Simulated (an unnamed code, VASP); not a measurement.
# One calculation of YN, two programs

Contents of INCAR:

```
SYSTEM = YN
  PREC = Accurate
  ENCUT = 520
  EDIFF = 1E-6
  ISMEAR = 0
  SIGMA = 0.03
  LREAL = .False.
  LASPH = .True.
  NELM = 100
  ALGO = Fast
  ISIF = 2
  LWAVE = .False.
  LCHARG = .True.
  LELF = .True.
  LVHAR = .True.
  NBANDS = 15
```

KPOINTS

```
Automatic mesh
0
Gamma
  12 12 12
  0 0 0
```

The input POSCAR:

```
YN
1.0
    0.0000000000      2.4385000000      2.4385000000
    2.4385000000      0.0000000000      2.4385000000
    2.4385000000      2.4385000000      0.0000000000
Y N
1 1
Direct
    0.0289976125     -0.0289976125      0.0000000000
    0.5000000000      0.5000000000      0.5000000000
```

Input for the unnamed code:

```yaml
crystal:
  lattice:
    - [0.0, 2.4385, 2.4385]
    - [2.4385, 0.0, 2.4385]
    - [2.4385, 2.4385, 0.0]
  atoms:
    - { symbol: "Y", position: [0.0289976125, -0.0289976125, 0.0] }
    - { symbol: "N", position: [0.5, 0.5, 0.5] }
basis:
  ecutwfc: 420
kpoints:
  mp_grid: { grid: [12, 12, 12] }
hamiltonian:
  xc: lda
scf:
  occupations: { method: gaussian, width: 0.03 }
output:
  forces: true
  stress: true
  eigenvalues: true
```

Change from the starting cell: all Y atoms moved -0.100 Å, as atom 1 along Cartesian [1 -1 0].

Alike in both runs: task single point; functional LDA; k mesh 12 × 12 × 12; occupations gaussian, width 0.03 eV; no spin polarisation.

|  | VASP | unnamed code |
| --- | --- | --- |
| version | VASP 6.6.1 | unnamed code |
| potentials or method | VASP PAW LDA potentials, release 64 (Y_sv, N) | scalar-relativistic, plane waves, PAW |
| plane-wave cutoff (eV) | 520 | 420 |
| valence electrons in the cell | 16 | 16 |

```tsv
	VASP	unnamed code	unnamed code less VASP
gap on the k mesh at the Fermi level (eV)	0.38	0.39	+0.008
least direct gap on the mesh (eV)	0.71	0.72	+0.012
pressure (GPa)	-5.5	-5.7	-0.16
largest component of the traceless stress (GPa)	0.73	0.73	-0.003
rms of the force components (eV/Å)	0.098	0.097	-0.0010
```

Atom by atom the forces differ by 0.001 eV/Å (rms over components).

A k mesh can miss the band edges.

Run times:

- unnamed code: 13 s of wall time on 1 thread of an Arm Neoverse N1, started by `dft run input.yaml --threads 1 --pin off --max-ram 1228MiB --backend cpu --events-out ev --progress --plain --runs-dir out`.

Each time is that of a single run on a host shared with other jobs, which can slow it. A time includes anything else that the run computed. The unnamed code was a development build. These times show the scale of the cost.
